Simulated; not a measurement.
What moves the spin moment of the cell of CrN?

```
CELL_PARAMETERS angstrom
0.00000 2.07200 2.07200
2.07200 0.00000 2.07200
2.07200 2.07200 0.00000
ATOMIC_POSITIONS crystal
Cr 0.00000 0.00000 0.00000
N 0.50000 0.50000 0.50000
```

Atom numbers follow the list: Cr1, N2.

The conventional cell has a = 4.144 Å, b = 4.144 Å, c = 4.144 Å, α = 90.00°, β = 90.00°, γ = 90.00°. Cr (atom 1) is surrounded by 6 N at 2.07 Å. N (atom 2) is surrounded by 6 Cr at 2.07 Å.

The cell is COD entry 1010974, as deposited and not checked against the literature; nothing was relaxed.

Other magnetic orders may lie lower; this is the state that the run reached.

These are results of DFT, PBE, all-electron LAPW, scalar-relativistic, not measurements.

Settings: a Γ-centred 14×14×14 k mesh, Fermi–Dirac smearing of 0.05 eV, basis error target 0.5 meV/atom, spin-polarised from start moments Cr1 3 μB.

In this reference run the spin moment of the cell is 2.46 μB. Each change below is made alone, on the same k mesh, with fractional coordinates held unless an atom is moved; x, y and z are the Cartesian axes. Moments of metals move by some hundredths of a μB with the k mesh.

Task: Order the changes by the shift of the spin moment of the cell, most negative first.
A. xy engineering shear strain of +1 %
B. volume scaled by 1.04
C. volume scaled by 1.02
D. volume scaled by 0.96
E. x and y strained by -1 %, z held

Result: D (-0.20 μB), E (-0.10 μB), A (0.00 μB), C (+0.12 μB), B (+0.18 μB).

Cost: 6 timed runs behind this (inputs of 2 atoms) took 48 s to 3.1 min of wall time each (median 70 s), on one thread (processor not recorded). The program was a development build.
